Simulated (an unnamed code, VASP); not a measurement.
**Two plane-wave programs on ZnAu**

```
CELL_PARAMETERS angstrom
3.14700 0.00000 0.00000
0.00000 3.14700 0.00000
0.00000 0.00000 3.14700
ATOMIC_POSITIONS crystal
Zn 0.50000 0.50000 0.50000
Au 0.00000 0.00000 0.00000
```

Alike in both runs: task relaxation of cell and atoms; functional PBE; k mesh 14 × 14 × 14; occupations gaussian, width 0.1 eV; no spin polarisation.

|  | VASP | unnamed code |
| --- | --- | --- |
| version | VASP 6.6.1 | unnamed code |
| potentials or method | VASP PAW PBE potentials, release 64 (Zn, Au) | scalar-relativistic, plane waves, PAW |
| plane-wave cutoff (eV) | 600 | 420 |
| valence electrons in the cell | 23 | 31 |

|  | VASP | unnamed code | unnamed code less VASP |
| --- | --- | --- | --- |
| gap on the k mesh at the Fermi level, each at its own relaxed structure (eV) | none | none | - |
| relaxed volume (Å³/atom) | 16.19 | 16.18 | -0.013 |
| relaxed cell length with the largest relative difference (Å) | 3.188 | 3.187 | -0.0008 |
| energy change over the relaxation (meV/atom) | -9 | -9 | +0.5 |

A gap of «none» marks a metal or a gap that the smearing closes. The two sets of potentials don't hold the same shells in valence.

Spin-orbit coupling is left out, which matters for the levels of Au. Zero-point motion and thermal expansion aren't in these numbers. PBE usually gives volumes a little too large and moduli too small.

Run times:

- unnamed code: 30 s of wall time on 1 thread of an Intel Xeon Platinum 8488C (Sapphire Rapids), started by `dft run input.yaml --threads 1 --pin off --max-ram 2560MiB --backend cpu --events-out ev --progress --plain --runs-dir out`.

Each run was timed once on a host shared with other jobs, which can slow it. The unnamed code's time covers its whole relaxation, of 5 steps. The unnamed code was a development build. These times show the scale of the cost.
